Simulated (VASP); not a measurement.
# From VASP inputs to the unnamed code: BaS$_{2}$ (strained measured structure)

INCAR

```
LASPH = .TRUE.
LWAVE = .FALSE.
PREC = Accurate
NSW = 0
LREAL = .FALSE.
EDIFF = 1E-7
ISIF = 2
NELM = 120
NBANDS = 31
IBRION = -1
LCHARG = .FALSE.
ENCUT = 520
SIGMA = 0.02
ISMEAR = -1
GGA = PE
```

KPOINTS

```
KPOINTS created by Atomic Simulation Environment
0
Gamma
6 6 4
0 0 0
```

KPOINTS_OPT

```
special points
10
Reciprocal
0.0000000000 0.0000000000 0.0000000000 1
-0.3343884917 0.3343884917 0.0000000000 1
-0.6656115083 -0.3343884917 0.0000000000 1
-0.5000000000 -0.5000000000 0.0000000000 1
-0.5000000000 -0.5000000000 0.5000000000 1
-0.7068421194 -0.2931578806 0.5000000000 1
-0.2931578806 0.2931578806 0.5000000000 1
0.0000000000 0.0000000000 0.5000000000 1
-0.5000000000 0.0000000000 0.5000000000 1
0.0312500000 0.4375000000 0.3541670000 1
```

POSCAR

```
Ba S
 1.0000000000000000
     4.5518990188000004   -2.3289437568000002    0.0001708395000000
     4.5518990188000004    2.3289437568000002    0.0001708395000000
    -4.1831742416999997    0.0000000000000000    7.7743997403999998
 Ba  S
   2   4
Cartesian
  3.5061054583750013 -1.6584645786997707  1.9437707745999997
  1.4145183375250010  1.6584645786997707  5.8309706447999989
  5.9129888714952514 -0.6812094000476229  0.1826968282079140
  1.0992220452547505 -0.6812094000476229  3.7048447209920856
 -0.9923650755952496  0.6812094000476230  7.5920445911920842
  3.8214017506452507  0.6812094000476230  4.0698966984079146
```

VASP ran with the recommended PBE PAW datasets (44 valence electrons in the cell).

**Question.** Write an unnamed-code input for this cell and level of theory.

**Answer.** 

```yaml
crystal:
  lattice:
    - [4.5518990188, -2.3289437568, 0.0001708395]
    - [4.5518990188, 2.3289437568, 0.0001708395]
    - [-4.1831742417, 0.0, 7.7743997404]
  atoms:
    - { symbol: Ba, position: [0.8560550945, 0.1439449055, 0.25] }
    - { symbol: Ba, position: [0.1439449055, 0.8560550945, 0.75] }
    - { symbol: S, position: [0.8065412555, 0.5140441103, 0.0234707792] }
    - { symbol: S, position: [0.4859558897, 0.1934587445, 0.4765292208] }
    - { symbol: S, position: [0.1934587445, 0.4859558897, 0.9765292208] }
    - { symbol: S, position: [0.5140441103, 0.8065412555, 0.5234707792] }
kpoints:
  mp_grid: { grid: [6, 6, 4] }
  band_path:
    path:
      - [0.0, 0.0, 0.0]
      - [-0.3343884917, 0.3343884917, 0.0]
      - [-0.6656115083, -0.3343884917, 0.0]
      - [-0.5, -0.5, 0.0]
      - [-0.5, -0.5, 0.5]
      - [-0.7068421194, -0.2931578806, 0.5]
      - [-0.2931578806, 0.2931578806, 0.5]
      - [0.0, 0.0, 0.5]
      - [-0.5, 0.0, 0.5]
      - [0.03125, 0.4375, 0.354167]
    npoints: 1
hamiltonian:
  xc: pbe
scf:
  occupations: { method: fermi_dirac, width: 0.02 }
  n_extra_bands: 5
output:
  forces: true
  stress: true
  eigenvalues: true
```

Other inputs would serve too.

```tsv
	VASP	unnamed code
gap between bands v and c	1.61 eV	1.60 eV
least direct gap	1.66 eV	1.65 eV
pressure	4.5 GPa	3.9 GPa
largest force	0.12 eV/Å	0.22 eV/Å
```

Each program uses its own PAW datasets. VASP's cell holds 44 valence electrons and the unnamed code's 44. The unnamed code's stress includes a Pulay correction; VASP's doesn't.

Timing: the PBE single point behind this (6 atoms in its input) took 5.4 min on one MPI rank of Intel Xeon Platinum 8488C. The command was `mpirun -np 1 vasp_std`. The host was shared with other jobs.
